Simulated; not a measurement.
**SrLiAlF6, one structure, two calculations**

Cell: a Materials Project structure (computed, not necessarily an observed phase), taken as it stands.

Space group P-31c (No. 163); a = 5.0404, c = 10.2466 Å, γ = 120.00°.

```
site  Wyckoff  site symmetry       x       y       z
  Li       2c            3.2  0.3333  0.6667  0.2500
  Sr       2b           -3..  0.0000  0.0000  0.0000
  Al       2d            3.2  0.6667  0.3333  0.2500
   F      12i              1  0.3861  0.0279  0.1490
```

One atom of each set is listed.

First run. Method: Kohn–Sham DFT, PBE, plane waves and PAW, scalar-relativistic, 420 eV cutoff, Γ-centred 5×5×3 k-points, Fermi–Dirac smearing 0.02 eV.

| site | V_zz (10²¹ V/m²) | η |
| --- | --- | --- |
| Sr | -4.23 | 0.00 |
| F | 5.83 | 0.31 |

Second run. The same atoms and settings, except that the functional is r2SCAN and the cutoff is 500 eV.

Problem. What does the second run give?

Solution. 

| site | V_zz | η | change of V_zz |
| --- | --- | --- | --- |
| Sr | -4.38 | 0.00 | -0.15 |
| F | 5.69 | 0.26 | -0.14 |

The largest change of V_zz is on Sr, from -4.23 to -4.38. The whole tensor moves most on F, by 0.28 along its most changed direction. In per cent, |V_zz| changes by +4 on Sr, -2 on F (all sites that start above 0.5). Sites with |V_zz| of 0.02 or less aren't listed.

Without spin–orbit coupling (the program notes it for Sr) the gradients can shift by some per cent, and by up to a factor of two, as the program warns.
For the first run: At this cell the principal stresses reach 5 GPa in size with PBE, which can matter for small gradients. The largest force is 0.3 eV/Å, so the atoms aren't at the calculated equilibrium and relaxing them would move these values.

Run times: of two timed runs behind this (inputs of 18 atoms), the shorter took 17 s of wall time and the longer 34 s, on one thread of Arm Neoverse V2. Launch command: `dft run input.yaml --threads 1 --pin off --max-ram 2560MiB --backend cpu --events-out ev --progress --plain --runs-dir out`. The hosts were shared, so the times are rough. The program was a development build.
